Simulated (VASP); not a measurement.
The system is YbAs.

```xyz
2
Lattice="0.0000 2.8490 2.8490 2.8490 0.0000 2.8490 2.8490 2.8490 0.0000" Properties=species:S:1:pos:R:3 pbc="T T T"
Yb    0.0000    0.0000    0.0000
As    2.8490    2.8490    2.8490
```

Base run:

```yaml
Program: VASP 6.6.1
Functional: MS2
Potentials_or_basis: VASP PAW PBE potentials, release 64 (Yb, As)
Cutoff: 520 eV
k_mesh: 8 × 8 × 8
Occupations: fermi-dirac, width 0.05 eV
Spin: collinear spin, ferromagnetic start
Starting_moments: "[1.0, 0.0] μB"
```

Its results: pressure -0.9 GPa; net moment 0.42 μB per cell; site moments Yb +0.42; As +0.01 μB.

Q: The run is repeated on the same cell with these changes: functional from MS2 to TPSS. What comes out?

A: Pressure 1.4 GPa; net moment -0.14 μB per cell; site moments Yb -0.12; As -0.00 μB.

Caveats: the PAW data sets were made with another functional, which shifts forces and pressure a little.

Timing: of two timed runs behind this (inputs of 2 atoms), the shorter needed 14 min of wall time and the longer 20 min, on one MPI rank of Intel Xeon Platinum 8488C (Sapphire Rapids). The hosts were shared with other jobs.
